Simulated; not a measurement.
**MnAu: a single-point run**

The task is a single-point run on MnAu. The structure is shown as the input types it.

Computed with an electronic-structure code (DFT, PBE, all-electron PAW with datasets made for the crystal, scalar-relativistic, unless a step's input says otherwise).

## (1) The starting structure

It takes space group P4/mmm (No. 123, tetragonal). The conventional cell has a = 3.189 Å, b = 3.189 Å, c = 3.310 Å, α = 90.00°, β = 90.00°, γ = 90.00°. Mn (site symmetry 4/mmm) has 8 Au at 2.80 Å and 6 Mn at 3.19 to 3.31 Å as nearest neighbours. Around Au (site symmetry 4/mmm) lie 8 Mn at 2.80 Å and 6 Au at 3.19 to 3.31 Å.

Structure file:

```cif
data_structure
_symmetry_space_group_name_H-M 'P4/mmm'
_symmetry_Int_Tables_number 123
_cell_length_a 3.1887
_cell_length_b 3.1887
_cell_length_c 3.3099
_cell_angle_alpha 90.000
_cell_angle_beta 90.000
_cell_angle_gamma 90.000
_cell_volume 33.65
loop_
_atom_site_label
_atom_site_type_symbol
_atom_site_symmetry_multiplicity
_atom_site_Wyckoff_symbol
_atom_site_fract_x
_atom_site_fract_y
_atom_site_fract_z
_atom_site_occupancy
Mn1 Mn 1 d 0.50000 0.50000 0.50000 1
Au1 Au 1 a 0.00000 0.00000 0.00000 1
```

## (2) Running it

input.yaml reads:

```yaml
crystal:
  lattice:
    - [3.188725, 0.0, 0.0]
    - [0.0, 3.188725, 0.0]
    - [0.0, 0.0, 6.619726]
  atoms:
    - { symbol: Mn, position: [0.5, 0.5, 0.25], spin: 4.0 }
    - { symbol: Mn, position: [0.5, 0.5, 0.75], spin: 4.0 }
    - { symbol: Au, position: [0.0, 0.0, 0.0] }
    - { symbol: Au, position: [0.0, 0.0, 0.5] }
magnetization:
  spin_polarized: true
kpoints:
  mp_grid: { grid: [9, 9, 5] }
scf:
  occupations: { method: methfessel_paxton, width: 1.0 }
  lower_state_search: "off"
  max_iter: 50
hamiltonian:
  xc: pbe
  pseudopotentials: { kind: all_electron, datasets: crystal }
output:
  forces: true
  stress: true
  eigenvalues: true
```

Command:

```console
$ dft run input.yaml --threads 2 --pin off --max-ram 6144MiB --backend cpu --events-out ev --progress --plain --runs-dir out
```

**Question.** How will this run end, and is anything wrong with its input?

This run ends as converged, with warnings (crystal datasets made, stability check not made). That alone doesn't make the input a sound one.

In the input, scf.occupations.method is methfessel_paxton; scf.occupations.width is 1.0. Occupations are smeared over electronvolts, wider than many features of the bands.

The test: set scf.occupations.method to fermi_dirac and scf.occupations.width to 0.03.

Timing: of two timed runs behind this (inputs of 4 atoms), the shorter needed 21 s of wall time and the longer 23 s, on 2 threads of Intel Xeon 6975P-C (Granite Rapids). The hosts were shared, and the program was a development build.
